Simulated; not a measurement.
# BaZnAsF: the cell at several levels of theory

The task here is to estimate one member of a computed series from the others.

The runs shown are made with an electronic-structure code. PAW datasets, plane waves, zero pressure. (Simulation; spin polarisation is off.)

## The cell

Space group P4/nmm (No. 129), tetragonal; conventional cell a = 4.299 Å, c = 9.622 Å, 22.23 Å³ an atom. Around Ba lie 4 F at 2.67 Å; around Zn lie 4 As at 2.63 Å; around As lie 4 Zn at 2.63 Å; around F lie 4 Ba at 2.67 Å and 4 F at 3.04 Å.

As a file:

```
CELL_PARAMETERS angstrom
4.29923 0.00000 0.00000
0.00000 4.29923 0.00000
0.00000 0.00000 9.62169
ATOMIC_POSITIONS crystal
Ba 0.00000 0.50000 0.83549
Ba 0.50000 0.00000 0.16451
Zn 0.50000 0.50000 0.50000
Zn 0.00000 0.00000 0.50000
As 0.00000 0.50000 0.34339
As 0.50000 0.00000 0.65661
F 0.50000 0.50000 0.00000
F 0.00000 0.00000 0.00000
```

Set-up of the first run:

input.yaml

```yaml
crystal:
  lattice:
    - [4.299233, 0.0, 0.0]
    - [0.0, 4.299233, 0.0]
    - [0.0, 0.0, 9.621694]
  atoms:
    - { symbol: Ba, position: [0.0, 0.5, 0.835487] }
    - { symbol: Ba, position: [0.5, 0.0, 0.164513] }
    - { symbol: Zn, position: [0.5, 0.5, 0.5] }
    - { symbol: Zn, position: [0.0, 0.0, 0.5] }
    - { symbol: As, position: [0.0, 0.5, 0.343389] }
    - { symbol: As, position: [0.5, 0.0, 0.656611] }
    - { symbol: F, position: [0.5, 0.5, 0.0] }
    - { symbol: F, position: [0.0, 0.0, 0.0] }
kpoints:
  mp_grid: { grid: [6, 6, 4] }
hamiltonian:
  xc: pbe
scf:
  occupations: { method: fermi_dirac, width: 0.02 }
relax:
  f_tol: 0.005
  cell: {}
```

On the command line:

```console
> dft run input.yaml --threads 4 --pin off --max-ram 7372MiB --backend cpu --events-out ev --progress --plain --runs-dir out
```

Steps of the session up to this table: Relaxing with PBE; Relaxing with r2SCAN; Relaxation with PBEsol; LDA: cell and atoms.

One table of the session follows, with a row left open; its other results are not shown here.

```
 level  a (Å)  c (Å)  volume (Å³/atom)
   PBE  4.270  9.614            21.915
r2SCAN      ?      ?                 ?
PBEsol  4.194  9.402            20.672
   LDA  4.143  9.267            19.883
```

**Question.** Estimate the row for r2SCAN.

As computed: a (Å): 4.235; c (Å): 9.557; volume (Å³/atom): 21.425. In the column «a (Å)» it lies between PBEsol (4.194) and PBE (4.270).

What this shows: From the start to the first minimum the volume moved by -1.4 %. LDA gives the smallest cell and PBE the largest; they differ by 10.2 % in volume, a mean of 3.3 % in length.

Wall time of the runs with 8 atoms in the input: PBE relaxation, 31 s; LDA relaxation, 44 s; r2SCAN relaxation, 44 s; PBEsol relaxation, 49 s. They ran on 4 threads of Intel Xeon Platinum 8488C (Sapphire Rapids). The times give a sense of scale, and aren't a controlled comparison. The hosts were shared, so the times are rough. The program was a development build.
